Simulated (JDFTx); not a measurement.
Runs of JDFTx 1.7.0 (patched build) on NbC (Niobocarbide). Symmetry: Fm-3m, No. 225, cubic system. Conventional cell: a = 4.469 Å, b = 4.469 Å, c = 4.469 Å, α = 90.00°, β = 90.00°, γ = 90.00°. Nb (site symmetry m-3m) has 6 C at 2.23 Å as nearest neighbours. C (site symmetry m-3m) has 6 Nb at 2.23 Å as nearest neighbours. 

| task | level | potentials or basis | smearing | max SCF steps | SCF threshold on the energy | solver of the electrons | further solve for the empty bands | band ratio of the Davidson solver | gap on the mesh (eV) | pressure (GPa) |
| --- | --- | --- | --- | --- | --- | --- | --- | --- | --- | --- |
| single point | LDA | PseudoDojo-SR-LDA-0.4.1-standard with smoothed tails | fermi-dirac 0.05 eV | 100 | 1e-09 Ha | scf | yes | - | none | -8.7 |
| single point | revPBE | PseudoDojo-SR-PBE-0.5-standard with smoothed tails | fermi-dirac 0.05 eV | 100 | 1e-09 Ha | scf | yes | - | none | 5.5 |
| single point | PBEsol | PseudoDojo-SR-PBEsol-0.4.1-standard with smoothed tails | fermi-dirac 0.05 eV | 100 | 1e-09 Ha | scf | yes | - | none | (a) |
| single point | RPBE | PseudoDojo-SR-PBE-0.5-standard with smoothed tails | fermi-dirac 0.05 eV | 100 | 1e-09 Ha | scf | yes | - | none | 6.3 |
| single point | LDA | PseudoDojo-SR-LDA-0.4.1-standard with smoothed tails | gaussian 0.02 eV | 100 | 1e-09 Ha | scf | yes | - | none | -8.7 |

Alike in all rows: no spin polarisation; cell as given; k mesh 10 × 10 × 10; cutoff (eV) 1116.

Question: Fill in the values left out.

Answer: (a) -3.8.

Caveats: the potentials were made for another functional, which shifts forces and pressure (some runs).

A k mesh can miss the band edges, and the runs leave out spin-orbit coupling on Nb.

A gap of «none» marks a metal or a gap under the smearing width.

Runs at the PBE level aren't shown here.

Wall time of the runs with 2 atoms in the input: LDA single point (2 runs), 41 to 43 s each; PBEsol single point, 44 s; revPBE single point, 44 s; RPBE single point, 44 s. They ran on one thread of Arm Neoverse V2. Launch command: `jdftx -c 1 -i NbC.in -o NbC.out`. Each time covers all that its run computed. The hosts were shared with other jobs, which can slow a run.
